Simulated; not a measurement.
**How EuZn answers to pressure**

```xyz
2
Lattice="3.7412 0.0000 0.0000 0.0000 3.7412 0.0000 0.0000 0.0000 3.7412" Properties=species:S:1:pos:R:3 pbc="T T T"
Eu    0.0000    0.0000    0.0000
Zn    1.8706    1.8706    1.8706
```

The conventional cell has a = 3.741 Å, b = 3.741 Å, c = 3.741 Å, α = 90.00°, β = 90.00°, γ = 90.00°. Around Eu (atom 1) lie 8 Zn at 3.24 Å. Around Zn (atom 2) lie 8 Eu at 3.24 Å.

The cell is the one relaxed in the Materials Project (mp-1261), not relaxed further here; entries there can be hypothetical.

Semilocal functionals without a Hubbard term describe localised f shells poorly; where the shell is localised, the real material differs.

The magnetic state is the one reached from the start moments; no search over orders was made, so it needn't be the ground state.

Spin–orbit coupling is left out, though it moves levels of the heavy atoms by tenths of an eV or more.

Level of theory: DFT, PBE, all-electron LAPW, scalar-relativistic.

Sampling and basis: a Γ-centred 10×10×10 k mesh, Fermi–Dirac smearing of 0.03 eV, basis error target 0.5 meV/atom, spin-polarised from start moments Eu1 7 μB.

The cell is scaled evenly with fractional coordinates held.

| V/V(cell) | P (GPa) | cell moment (μB) |
| --- | --- | --- |
| 0.9405 | 2.64 | 6.965 |
| 0.9800 | 0.95 | 6.984 |
| 1.0000 | 0.22 | 6.993 |
| 1.0200 | -0.44 | 7.001 |

(1) From the rows at 0.9800 and 1.0200, what is the bulk modulus at the cell's volume?

(2) How does the moment scale with volume?

(3) Predict the row at V/V(cell) = 1.0600. How far is a linear estimate of P off?

## Answers

(1) B = −ΔP/Δln V = −[(-0.44) − (0.95)]/0.04001 = 34.7 GPa.

(2) dln M/dln V = ln(7.001/6.984)/0.04001 = 0.06: the moment hardly moves, as with a saturated or integer moment.

(3) P = -1.57 GPa, moment 7.012 μB. The linear estimate P(cell) − B ln(V/V(cell)) = -1.80 GPa misses by 0.23 GPa, since the modulus falls on expansion.

Time and hardware: 5 timed runs behind this (inputs of 2 atoms) needed 30 to 38 s of wall time each (median 31 s), on one thread (processor not recorded). The program was a development build.
